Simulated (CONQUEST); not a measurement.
SiO2:

```
CELL_PARAMETERS angstrom
4.95458 0.00000 0.00000
0.00000 4.95458 0.00000
0.00000 0.00000 7.31134
ATOMIC_POSITIONS crystal
Si 0.00000 0.50000 0.25000
Si 0.50000 0.00000 0.75000
Si 0.00000 0.00000 0.00000
Si 0.50000 0.50000 0.50000
O 0.40321 0.25000 0.62500
O 0.90321 0.75000 0.12500
O 0.25000 0.90321 0.87500
O 0.75000 0.40321 0.37500
O 0.25000 0.59679 0.37500
O 0.75000 0.09679 0.87500
O 0.09679 0.25000 0.12500
O 0.59679 0.75000 0.62500
```

The cell comes from a database or a generator and needn't be the stable form of this composition.

| Property | Result |
| --- | --- |
| Program | CONQUEST 1.3 |
| Task | single point |
| Functional | PBE |
| Potentials or basis | PseudoDojo NC PBE, DZP, grid cutoff 150 Ha |
| k mesh | 6 × 6 × 4 |
| Occupations | fermi-dirac, width 0.05 eV |
| Spin | no spin polarisation |

On this cell: pressure 6.9 GPa; largest force 0.674 eV/Å; band gap on the k mesh 6.33 eV.

The same run follows on a disturbed copy (atoms moved at random, drawn with an rms of 0.05 Å):

```
Si O
1.0
     4.95458    0.00000    0.00000
     0.00000    4.95458    0.00000
     0.00000    0.00000    7.31134
Si O
4 8
Direct
  0.00369 0.49995 0.24623
  0.50369 0.99995 0.74623
  0.49967 0.50977 0.49546
  0.99967 0.00977 0.99546
  0.40881 0.24814 0.62656
  0.90881 0.74814 0.12656
  0.25766 0.91004 0.87562
  0.75766 0.41004 0.37562
  0.24238 0.59454 0.37267
  0.74238 0.09454 0.87267
  0.09730 0.25507 0.12699
  0.59730 0.75508 0.62699
```

Task: What changes?

Result: The energy moves by +39.2 meV/atom; pressure 8.8 GPa; largest force 2.880 eV/Å; band gap on the k mesh 6.28 eV.

Forces in eV/Å, atoms in the order of the input:
```
Si  -1.286  0.620  0.474
Si  -1.286  0.620  0.474
Si   0.156 -1.480  0.727
Si   0.156 -1.480  0.727
O   -0.649  2.244 -1.684
O   -0.649  2.244 -1.684
O   -1.088 -0.615  0.550
O   -1.088 -0.615  0.550
O    1.964  1.102  1.343
O    1.964  1.102  1.343
O    0.927 -1.847 -1.391
O    0.927 -1.847 -1.391
```

Stress tensor (GPa, compression positive):
```
 9.21 -1.04  2.07
-1.04  8.91  3.19
 2.07  3.19  8.25
```

Caveats: the box holds several primitive cells, so bands are folded and the points are those of the box's own zone; the basis of atomic orbitals isn't converged, which shifts pressures, moduli and gaps.

A k mesh can miss the band edges.

Of two timed runs behind this (PBE single point), the shorter needed 1.8 min of wall time and the longer 2.1 min, on one thread of Intel Xeon 6975P-C (Granite Rapids). Launch command: `Conquest`. The hosts were shared with other jobs.
